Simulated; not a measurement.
Input and command of a calculation (plane waves; scalar-relativistic PAW potentials unless the input names others):

```yaml
crystal:
  lattice:
    - [4.0746620624, 0.0, 0.0]
    - [0.0, 4.0746620624, 0.0]
    - [0.0, 0.0, 4.0746620624]
  atoms:
    - { symbol: Ba, position: [0.0, 0.0, 0.0] }
    - { symbol: Li, position: [0.5, 0.5, 0.5] }
    - { symbol: F, position: [0.0, 0.5, 0.5] }
    - { symbol: F, position: [0.5, 0.5, 0.0] }
    - { symbol: F, position: [0.5, 0.0, 0.5] }
basis:
  ecutwfc: 420
kpoints:
  mp_grid: { grid: [6, 6, 6] }
hamiltonian:
  xc: pbe
scf:
  occupations: { method: gaussian, width: 0.02 }
  n_extra_bands: 16
output:
  forces: true
  eigenvalues: true
  stress: true
```

```bash
dft run input.yaml --threads 1 --pin off --max-ram 2560MiB --backend cpu --events-out ev --progress --plain --runs-dir out
```

Abridged log:
```
Basis set: ecut = 420 eV, 1357 PW (Γ), exchange–correlation on 60×60×60 points (8 copies of the dense FFT grid, shifted against one another)
Bands: 33, of which v1, the nominal top of the filled ones, is band 17 counted from 1 (16 counted from 0)
Symmetry: 48 space group operations
k-points: 20 of 216
SCF iter   1: F=—  HF=-8588.437973 eV  |F-HF|=—  |Δ(HF+E_count)|=         —  Δρ=1.10e-3  dr2=6.60e-4  ethr=1.77e-3  ⟨swp⟩=7.3  Hψ=3855  notcnv=0  defer=35
SCF iter   2: F=—  HF=-8588.438500 eV  |F-HF|=—  |Δ(HF+E_count)|=   5.27e-4  Δρ=1.20e-3  dr2=5.92e-4  ethr=1.94e-6  ⟨swp⟩=2.0  Hψ=1218  notcnv=0  defer=174
SCF iter   3: F=—  HF=-8588.438405 eV  |F-HF|=—  |Δ(HF+E_count)|=   9.50e-5  Δρ=5.20e-4  dr2=1.11e-4  ethr=1.74e-6  ⟨swp⟩=2.6  Hψ=723  notcnv=0  defer=174
SCF iter   4: F=—  HF=-8588.438508 eV  |F-HF|=—  |Δ(HF+E_count)|=   1.03e-4  Δρ=1.27e-4  dr2=7.38e-6  ethr=3.26e-7  ⟨swp⟩=2.1  Hψ=738  notcnv=0  defer=174
SCF iter   5: F=—  HF=-8588.439091 eV  |F-HF|=—  |Δ(HF+E_count)|=   5.83e-4  Δρ=6.90e-5  dr2=2.61e-6  ethr=2.17e-8  ⟨swp⟩=2.0  Hψ=781  notcnv=0  defer=174
SCF iter   6: F=—  HF=-8588.439091 eV  |F-HF|=—  |Δ(HF+E_count)|=   3.65e-7  Δρ=1.82e-5  dr2=1.91e-7  ethr=7.68e-9  ⟨swp⟩=2.5  Hψ=694  notcnv=0  defer=174
SCF iter   7: F=-8588.439091 eV  HF=-8588.439091 eV  |F-HF|=5.92e-8  |Δ(HF+E_count)|=   3.14e-8  Δρ=1.11e-5  dr2=7.08e-8  ethr=2.94e-10  ⟨swp⟩=8.7  Hψ=3307  notcnv=0
SCF 1 converged in 7 iterations: F = -8588.439091 eV  dr2 = 7.08e-8
SCF converged after 7 iterations
Free energy (F): -8588.439091 eV
Harris-Foulkes:  -8588.439091 eV  (|F-HF|=5.92e-8)
Internal energy: -8588.439091 eV  (E = F + TS)
E sigma→0 (E₀):  -8588.439091 eV
Fermi energy:    7.548431 eV
--- Forces (eV/Å), atoms counted from 1 ---
  atom   1  Ba     0.00000000     0.00000000     0.00000000
  atom   2  Li     0.00000000     0.00000000     0.00000000
  atom   3  F      0.00000000     0.00000000     0.00000000
  atom   4  F      0.00000000     0.00000000     0.00000000
  atom   5  F      0.00000000     0.00000000     0.00000000
--- Stress (GPa, compression-positive) ---
       -1.840821       0.000000       0.000000
        0.000000      -1.840821       0.000000
        0.000000       0.000000      -1.840821
  P = ⅓ Tr σ = -1.8408 GPa (-18.408 kbar)
```

Apart from outputs, the input differs from a reference run on usual settings in scf.n_extra_bands: not typed → 16. The reference, at the same geometry (not necessarily relaxed), gave pressure -1.84 GPa, largest force 0.000 eV/Å, gap on the mesh 6.62 eV. This run converged in 7 SCF iterations (reference: 7) with an energy at zero smearing within 0.01 meV/atom of the reference's, pressure -1.84 GPa, largest force 0.000 eV/Å, gap on the mesh 6.62 eV.

The run took 2.5 s on 1 thread of Arm Neoverse V1 (shared host), peak memory 0.33 GiB.